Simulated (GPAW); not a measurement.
TiPt3:

```
CELL_PARAMETERS angstrom
3.89700 0.00000 0.00000
0.00000 3.89700 0.00000
0.00000 0.00000 3.89700
ATOMIC_POSITIONS crystal
Pt 0.50000 0.50000 0.00000
Pt 0.50000 0.00000 0.50000
Pt 0.00000 0.50000 0.50000
Ti 0.00000 0.00000 0.00000
```

```yaml
Program: GPAW 26.7.0
Task: relaxation of cell and atoms
Functional: PBEsol
Dispersion: D3(BJ)
Potentials_or_basis: PAW data sets generated in the run's folder for this functional
Cutoff: 600 eV
Basis: pw
k_mesh: 7 × 7 × 7
Occupations: fermi-dirac, width 0.05 eV
Spin: no spin polarisation
```

At the start: pressure -7.7 GPa; volume 14.80 Å³/atom.

**Question.** Where does the relaxation end?

**Answer.** Over 4 steps the energy falls by 9.7 meV/atom and the volume is 14.37 Å³/atom (-2.8 %); space group Pm-3m (No. 221, to 0.05 Å).

The path:
```
step  energy change (eV)  largest force (eV/Å)  pressure (GPa)  volume (Å³)
   1              0.0000                0.0000           -7.75        59.18
   2             -0.0183                0.0000           -5.80        58.73
   3             -0.0387                0.0000            0.27        57.44
   4             -0.0387                0.0000           -0.01        57.50
```

Final structure:
```
Pt Ti
1.0
     3.85972    0.00000    0.00000
     0.00000    3.85972    0.00000
     0.00000    0.00000    3.85972
Pt Ti
3 1
Direct
  0.50000 0.50000 0.00000
  0.50000 0.00000 0.50000
  0.00000 0.50000 0.50000
  0.00000 0.00000 0.00000
```

Caveat: the real-space grid changes only in steps as the cell moves; pairwise dispersion overbinds metals, which lowers pressure and volume.

Cost: the PBEsol+D3(BJ) cell relaxation behind this (4 atoms in its input) took 2.7 min (wall time) on one thread of AMD EPYC 7R43 (Zen 3). The host was shared, so the time is rough.
